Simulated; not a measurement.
# YbAs (Fm-3m): convergence with smearing width

Aim: find how far smearing width must go before the results for YbAs settle, at PBE+U. This setting moves, with any that are tied to it; all else stays.

Everything below comes from runs of the program. Logs are shortened: lines on timing, memory, paths and dates and some standing lists are left out, and cuts for length are marked.

### 1 The crystal as given

Symmetry: Fm-3m, No. 225, cubic system. Conventional cell: a = 5.698 Å, b = 5.698 Å, c = 5.698 Å, α = 90.00°, β = 90.00°, γ = 90.00°. Around Yb (site symmetry m-3m) lie 6 As at 2.85 Å. Around As (site symmetry m-3m) lie 6 Yb at 2.85 Å.

### 2 With smearing width 0.3 eV

Contents of input.yaml:

```yaml
crystal:
  lattice:
    - [0.0, 2.849, 2.849]
    - [2.849, 0.0, 2.849]
    - [2.849, 2.849, 0.0]
  atoms:
    - { symbol: Yb, position: [0.0, 0.0, 0.0], spin: 1.0 }
    - { symbol: As, position: [0.5, 0.5, 0.5] }
hamiltonian:
  xc: pbe
  pseudopotentials: { kind: paw }
  hubbard: { sites: [{ species: Yb, l: f, u_eff: 8.0 }] }
magnetization:
  spin_polarized: true
kpoints:
  mp_grid: { grid: [7, 7, 7] }
scf:
  occupations: { method: gaussian, width: 0.3 }
output:
  forces: true
  stress: true
  eigenvalues: true
```

Potentials or basis: built-in PAW.

Launch:

```sh
$ dft run input.yaml --threads 2 --pin off --max-ram 5632MiB --backend cpu --events-out ev --progress --plain --runs-dir out
```

Run time: 40 s. Hardware: 2 threads of Arm Neoverse V1, shared host; peak memory 0.38 GiB.

What came out:

* Free energy: -18652.3648 eV
* Pressure: 7.5 GPa
* Band gap on the k mesh: none (metal or under the smearing width)
* Net moment: 0.00 μB per cell
* Absolute moment: 0.00 μB per cell

### 3 With smearing width 0.2 eV

input.yaml, as its differences from that of step 2:

```diff
@@ -17,3 +17,3 @@
 scf:
-  occupations: { method: gaussian, width: 0.3 }
+  occupations: { method: gaussian, width: 0.2 }
 output:
```

Potentials or basis: built-in PAW.

Launch:

```sh
$ dft run input.yaml --threads 2 --pin off --max-ram 5632MiB --backend cpu --events-out ev --progress --plain --runs-dir out
```

Wall time 41 s (2 threads of Arm Neoverse V1, shared host); peak memory 0.38 GiB.

Results:

```yaml
Free_energy: -18652.3484 eV
Pressure: 7.4 GPa
Band_gap_on_the_k_mesh: none (metal or under the smearing width)
Net_moment: 0.00 μB per cell
Absolute_moment: 0.00 μB per cell
```

### 4 With smearing width 0.15 eV

input.yaml, as its differences from that of step 3:

```diff
@@ -17,3 +17,3 @@
 scf:
-  occupations: { method: gaussian, width: 0.2 }
+  occupations: { method: gaussian, width: 0.15 }
 output:
```

Launch:

```sh
$ dft run input.yaml --threads 2 --pin off --max-ram 5632MiB --backend cpu --events-out ev --progress --plain --runs-dir out
```

Run time: 46 s. Hardware: 2 threads of Arm Neoverse V1, shared host; peak memory 0.38 GiB.

Results:

* Free energy: -18652.3440 eV
* Pressure: 7.4 GPa
* Band gap on the k mesh: none (metal or under the smearing width)
* Net moment: 0.00 μB per cell
* Absolute moment: 0.00 μB per cell

### 5 With smearing width 0.1 eV

input.yaml, as its differences from that of step 4:

```diff
@@ -17,3 +17,3 @@
 scf:
-  occupations: { method: gaussian, width: 0.15 }
+  occupations: { method: gaussian, width: 0.1 }
 output:
```

Launch:

```sh
$ dft run input.yaml --threads 2 --pin off --max-ram 5632MiB --backend cpu --events-out ev --progress --plain --runs-dir out
```

Wall time 42 s (2 threads of Arm Neoverse V1, shared host); peak memory 0.38 GiB.

What came out:

```
Free energy            : -18652.3417 eV
Pressure               : 7.3 GPa
Band gap on the k mesh : none (metal or under the smearing width)
Net moment             : 0.00 μB per cell
Absolute moment        : 0.00 μB per cell
```

### 6 With smearing width 0.05 eV

input.yaml, as its differences from that of step 5:

```diff
@@ -17,3 +17,3 @@
 scf:
-  occupations: { method: gaussian, width: 0.1 }
+  occupations: { method: gaussian, width: 0.05 }
 output:
```

Potentials or basis: built-in PAW.

Launch:

```sh
$ dft run input.yaml --threads 2 --pin off --max-ram 5632MiB --backend cpu --events-out ev --progress --plain --runs-dir out
```

It took 46 s on 2 threads of Arm Neoverse V1, shared host; peak memory 0.37 GiB.

Results (log left out):

| Item | Value |
| --- | --- |
| Free energy | -18652.3408 eV |
| Pressure | 7.3 GPa |
| Band gap on the k mesh | none (metal or under the smearing width) |
| Net moment | 0.00 μB per cell |
| Absolute moment | 0.00 μB per cell |

### 7 With smearing width 0.025 eV

input.yaml, as its differences from that of step 6:

```diff
@@ -17,3 +17,3 @@
 scf:
-  occupations: { method: gaussian, width: 0.05 }
+  occupations: { method: gaussian, width: 0.025 }
 output:
```

Launch:

```sh
$ dft run input.yaml --threads 2 --pin off --max-ram 5632MiB --backend cpu --events-out ev --progress --plain --runs-dir out
```

Wall time 48 s (2 threads of Arm Neoverse V1, shared host); peak memory 0.38 GiB.

It converged, with:

```yaml
Free_energy: -18652.3407 eV
Pressure: 7.3 GPa
Band_gap_on_the_k_mesh: none (metal or under the smearing width)
Net_moment: 0.00 μB per cell
Absolute_moment: 0.00 μB per cell
```

### 8 With smearing width 0.01 eV

input.yaml, as its differences from that of step 7:

```diff
@@ -17,3 +17,3 @@
 scf:
-  occupations: { method: gaussian, width: 0.025 }
+  occupations: { method: gaussian, width: 0.01 }
 output:
```

Launch:

```sh
$ dft run input.yaml --threads 2 --pin off --max-ram 5632MiB --backend cpu --events-out ev --progress --plain --runs-dir out
```

Run time: 54 s. Hardware: 2 threads of Arm Neoverse V1, shared host; peak memory 0.38 GiB.

It converged, with:

| Property | Result |
| --- | --- |
| Free energy | -18652.3406 eV |
| Pressure | 7.3 GPa |
| Band gap on the k mesh | none (metal or under the smearing width) |
| Net moment | 0.00 μB per cell |
| Absolute moment | 0.00 μB per cell |

### 9 With smearing width 0.005 eV

input.yaml, as its differences from that of step 8:

```diff
@@ -17,3 +17,3 @@
 scf:
-  occupations: { method: gaussian, width: 0.01 }
+  occupations: { method: gaussian, width: 0.005 }
 output:
```

Potentials or basis: built-in PAW.

Launch:

```sh
$ dft run input.yaml --threads 2 --pin off --max-ram 5632MiB --backend cpu --events-out ev --progress --plain --runs-dir out
```

The program printed:

```text
Warning: RAYON_NUM_THREADS=2 ignored (pool sized by the plan → 2); use --threads N
Yb: projections on atomic orbitals take those of the free atom [Kr 4d10] 4f14 5s2 5p6 5d0 6s2, of charge +0.00 (hamiltonian.pseudopotentials.projection_atoms); the dataset's partial waves leave at most 1.5e-4 of an orbital's norm unspanned inside its sphere
As: projections on atomic orbitals take those of the free atom [Ar] 3d10 4s2 4p3, of charge +0.00 (hamiltonian.pseudopotentials.projection_atoms); the dataset's partial waves leave at most 1.7e-6 of an orbital's norm unspanned inside its sphere
Engine: dft, aarch64-unknown-linux-gnu
Pseudopotentials: kind: paw
Pseudopotential: Yb, paw, valence charge 24, recommended cutoff 420 eV (normal), Yb.paw
Pseudopotential: As, paw, valence charge 15, recommended cutoff 420 eV (normal), As.paw
Functional definition: PBE
  parameter kappa = 0.804
  parameter beta = 0.06672455060314922
  exchange = pbe_x(kappa = kappa, mu = beta*pi^2/3)
  correlation = pbe_c(beta = beta)
Crystal: 2 atoms, lattice volume = 46.250 Å³
Basis set: ecut = 420 eV, 893 PW (Γ), exchange–correlation on 54×54×54 points (8 copies of the dense FFT grid, shifted against one another)
Bands: 26, of which v1, the nominal top of the filled ones, is band 20 counted from 1 (19 counted from 0)
Symmetry: 48 space group operations
Space group: Fm-3m (ITA 225), of the structure as read, at distance tolerance 3.6e-5 Å
Magnetic group: BNS 225.116 (UNI 1618), of the structure as read, at distance tolerance 3.6e-5 Å
k-points: 20 of 343
Non-local potential: Yb, projectors of the file, l = 0: 3, l = 1: 2, l = 2: 2, l = 3: 3
Non-local potential: As, projectors of the file, l = 0: 2, l = 1: 2, l = 2: 3, l = 3: 1
PAW form: soft (Blöchl's): semilocal exchange-correlation on the pseudo side does not see the compensation charge
PAW one-centre angular grid: Yb, 590 points (default); XC on 64 Gauss nodes
PAW one-centre angular grid: As, 590 points (default); XC on 64 Gauss nodes
Initial density: superposition of atomic densities (chi_scale 0.1, normalization cell)
Initial wavefunctions: pseudopotential atomic-orbital guess
Functional: x = pbe(κ = 0.804, μ = 0.2195149727645171), c = pbe(β = 0.06672455060314922)
iter 1 solved again at ethr=1.16e-3 eV; its pass at ethr=3.10e-3 eV (dr2=4.53e-1 eV) is discarded
SCF iter   1: F=—  HF=-18651.886923 eV  |F-HF|=—  |Δ(HF+E_count)|=         —  Δρ=5.17e-2 (↑5.00e-2 ↓5.17e-2)  dr2=5.28e0  dr2_m=5.23e-4  M=1.000 μB ∫|m|=1.000 μB  β_m=0.30  ethr=1.16e-3  ⟨swp⟩=1.1  Hψ=5951  notcnv=0
preconditioner: auto → none  [insulator: Δε(μ)=0.352 eV  Ē_g=13.354 eV  σ=0.005 eV  W_gap=1.00  n_scr=14 (ndim 8)  ℏωp=28.4 eV  f_vac=0.000  D(μ)=0.00/eV (n_scr^D=0)  ε∞_Penn≈5.5]
SCF iter   2: F=—  HF=-18651.686423 eV  |F-HF|=—  |Δ(HF+E_count)|=   2.01e-1  Δρ=1.44e-2 (↑1.44e-2 ↓9.98e-3)  dr2=1.37e-1  dr2_m=1.52e-2  M=0.913 μB ∫|m|=0.913 μB  β_m=0.30  ethr=1.16e-3  ⟨swp⟩=3.8  Hψ=2763  notcnv=0
SCF iter   3: F=—  HF=-18652.021679 eV  |F-HF|=—  |Δ(HF+E_count)|=   3.35e-1  Δρ=1.18e-2 (↑1.17e-2 ↓1.18e-2)  dr2=3.92e-2  dr2_m=4.03e-2  M=0.819 μB ∫|m|=0.830 μB  β_m=0.47  ethr=3.51e-4  ⟨swp⟩=2.4  Hψ=2140  notcnv=0
SCF iter   4: F=—  HF=-18651.963804 eV  |F-HF|=—  |Δ(HF+E_count)|=   5.79e-2  Δρ=1.65e-2 (↑7.08e-3 ↓1.65e-2)  dr2=2.25e-1  dr2_m=1.05e-2  M=0.948 μB ∫|m|=0.950 μB  β_m=0.42  ethr=1.00e-4  ⟨swp⟩=3.2  Hψ=2787  notcnv=0
SCF iter   5: F=—  HF=-18652.005930 eV  |F-HF|=—  |Δ(HF+E_count)|=   4.21e-2  Δρ=1.44e-2 (↑2.55e-3 ↓1.44e-2)  dr2=1.10e-1  dr2_m=1.74e-2  M=0.975 μB ∫|m|=0.975 μB  β_m=0.71  ethr=1.00e-4  ⟨swp⟩=3.3  Hψ=2419  notcnv=0
[... 30 lines left out ...]
SCF iter  10: F=-18652.340583 eV  HF=-18652.340583 eV  |F-HF|=1.31e-10  |Δ(HF+E_count)|=  8.80e-10  Δρ=3.26e-7 (↑3.26e-7 ↓2.01e-7)  dr2=7.80e-11  dr2_m=6.14e-12  M=0.000 μB ∫|m|=0.000 μB  ethr=1.00e-12  ⟨swp⟩=1.9  Hψ=3618  notcnv=0
SCF 1 converged in 10 iterations: F = -18652.340583 eV  dr2 = 7.80e-11
SCF converged after 28 iterations (18 of them in the search for the orbital order of the open f shells)
Stability not told: four more passes, on both sides of the state, did not bear out a value that the check read (what they give back stands 4.8e-2 off what the trial steps together say and has a step dependence of 1.6e-1, where 5.7e-2 is allowed for the two together; they point to 4.7e-1, and to 2.6e-1 with those two taken off, where more than the noise floor of 9.6e-6 is asked); the value that it reports is 5.7e-1: no lower mode is shown, and none is ruled out
Magnetization: 0.0000 μB (19.5000 up, 19.5000 down)
Absolute magnetization: 0.0000 μB (∫|ρ↑−ρ↓|, with the PAW one-centre terms)
Spin contamination: 0.0000 ħ² per cell (⟨S²⟩ above its minimum at these occupations)
Per-site moments (μB) at R_I (Å): [(1.3036424807913514e-6, 1.1752125), (3.437295636931981e-6, 1.1752125)]
Free energy (F): -18652.340583 eV
Harris-Foulkes:  -18652.340583 eV  (|F-HF|=1.31e-10)
Internal energy: -18652.340560 eV  (E = F + TS)
E sigma→0 (E₀):  -18652.340572 eV
Entropy (-TS):   -0.000023 eV (-0.012 meV/atom)
Fermi energy:    11.840333 eV
--- Per-component energies (eV) ---
  E_band       = -152.758064
  E_kinetic    = 463.763463
  E_local      = -7359.020382  (includes V_loc(G=0)·N_el)
  E_nonlocal   = -116.630150
  E_hartree    = 3427.923516
  E_xc         = -245.008315
  E_vxc        = -285.978153  (∫ρ·V_xc dr)
  E_hubbard    = 0.519760  (on-site DFT+U / exact-exchange correction)
  E_vhub       = -54.433758  (the Hubbard potential's part of the band-sum identity)
  E_paw        = -9192.052422  (= ΣΔE_a)
  E_vpaw       = 343.693284  (= ΣTr[D̂ρ^β])
  E_aug_tail   = 0.000011  (compensation charges beyond the density's cutoff)
  E_ewald      = -5631.836041
  E_smearing   = -0.000023  (= −TS)
  E_closure    = 0.000000  (closes the sum)
  Σ components = -18652.340583   (vs F -18652.340583, Δ=0.00e0)
--- Forces (eV/Å), atoms counted from 1 ---
  atom   1  Yb    -0.00000000     0.00000000    -0.00000000
  atom   2  As     0.00000000    -0.00000000    -0.00000000
  max |Σ_I F_I| component: 4.60e-31 eV/Å
--- Stress (GPa, compression-positive) ---
        7.302527       0.000000      -0.000000
        0.000000       7.302527       0.000000
       -0.000000       0.000000       7.302527
  P = ⅓ Tr σ = 7.3025 GPa (73.025 kbar)
--- Band table (eV; the first three rows and the last of 40) ---
  k-point 0 ↑: bands = ["-37.1092", "-22.2047", "-22.2047", "-22.1910", "-22.1910", "-22.1910", "-9.5818", "-9.5818", "-9.5818", "1.3097", "10.0830", "10.0830", "10.0830", "10.1753", "10.3243", "10.3243", "10.3243", "13.6424", "13.6424", "13.6424", "15.4929", "15.4929", "15.4929", "16.5979", "16.6361", "16.6361"]
  k-point 1 ↑: bands = ["-37.1080", "-22.2049", "-22.2049", "-22.1910", "-22.1909", "-22.1909", "-9.6290", "-9.5843", "-9.5843", "1.5590", "9.9855", "10.1071", "10.1071", "10.1891", "10.3050", "10.3050", "10.3250", "12.1548", "12.8693", "12.8693", "15.7112", "15.9481", "15.9481", "17.7134", "17.7134", "18.0831"]
  k-point 2 ↑: bands = ["-37.1054", "-22.2053", "-22.2053", "-22.1909", "-22.1905", "-22.1905", "-9.7320", "-9.5900", "-9.5900", "2.1901", "9.3912", "10.1858", "10.1858", "10.2142", "10.2654", "10.2654", "10.3267", "10.7152", "11.8337", "11.8337", "16.0215", "16.9841", "16.9841", "19.8157", "19.8157", "19.9764"]
  k-point 19 ↓: bands = ["-37.1015", "-22.2050", "-22.2040", "-22.1907", "-22.1902", "-22.1894", "-9.7203", "-9.7176", "-9.6451", "2.7322", "9.6601", "10.1245", "10.1385", "10.2879", "10.3110", "10.3279", "10.3744", "10.4666", "10.4848", "11.2659", "16.1181", "17.5917", "18.0362", "19.7487", "19.9296", "21.9281"]
Occupation matrices written to <dir>
```

occupation_matrices:

```text
# The occupation matrices of the corrected shells as a run of the program 0.0.0 ended. An entry of
# hamiltonian.hubbard.sites starts from them by `starting_ns: <path of this file>`, where that key's refused
# combinations let it.
[... 32 lines left out ...]
      - [-1.0842021724855044e-17, 1.6940658945086007e-21, 1.0164395367051604e-19, 0.9947798019550355, 5.590417451878382e-20, -4.235164736271502e-22, 8.470329472543003e-22]
      - [-9.317362419797304e-21, 8.470329472543003e-22, 4.235164736271502e-22, 5.759824041329242e-20, 0.9983202117698308, 1.1858461261560205e-20, -1.6940658945086007e-21]
      - [1.0587911840678754e-22, 0.005299202147045763, 3.8116482626443515e-20, 4.235164736271502e-22, 1.1011428314305904e-20, 0.9879385614004709, -2.0328790734103208e-20]
      - [-1.3552527156068805e-20, 1.4889251025954498e-20, -0.005299202147045813, 0.0, 8.470329472543003e-22, -6.776263578034403e-21, 0.9879385614004708]
```

Wall time 55 s (2 threads of Arm Neoverse V1, shared host); peak memory 0.38 GiB.

Results:

- Free energy: -18652.3406 eV
- Pressure: 7.3 GPa
- Band gap on the k mesh: none (metal or under the smearing width)
- Net moment: 0.00 μB per cell
- Absolute moment: 0.00 μB per cell

### 10 Result

```tsv
smearing width	energy less the tightest run, at zero smearing (meV/atom)	pressure (GPa)	SCF cycles	CPU time (s)	peak memory (GiB)
0.3 eV	4.32	7.53	29	75	0.38
0.2 eV	1.62	7.39	26	77	0.38
0.15 eV	0.71	7.35	29	87	0.38
0.1 eV	0.25	7.32	27	81	0.38
0.05 eV	-0.05	7.30	27	88	0.37
0.025 eV	-0.02	7.30	27	91	0.38
0.01 eV	-0.01	7.30	31	100	0.38
0.005 eV	0.00	7.30	28	100	0.38
```

Against the tightest run, the energy stays within 1 meV/atom from 0.15 eV on; the pressure stays within 0.1 GPa from 0.2 eV on. Narrower smearing needs a denser k mesh, so at a fixed mesh the narrowest width isn't the most accurate. The tightest run that finished is the yardstick and may itself not be fully converged.

Caveats: the magnetic or orbital state may not be the lowest; spin-orbit coupling is left out, which moves the levels of the heavy elements.
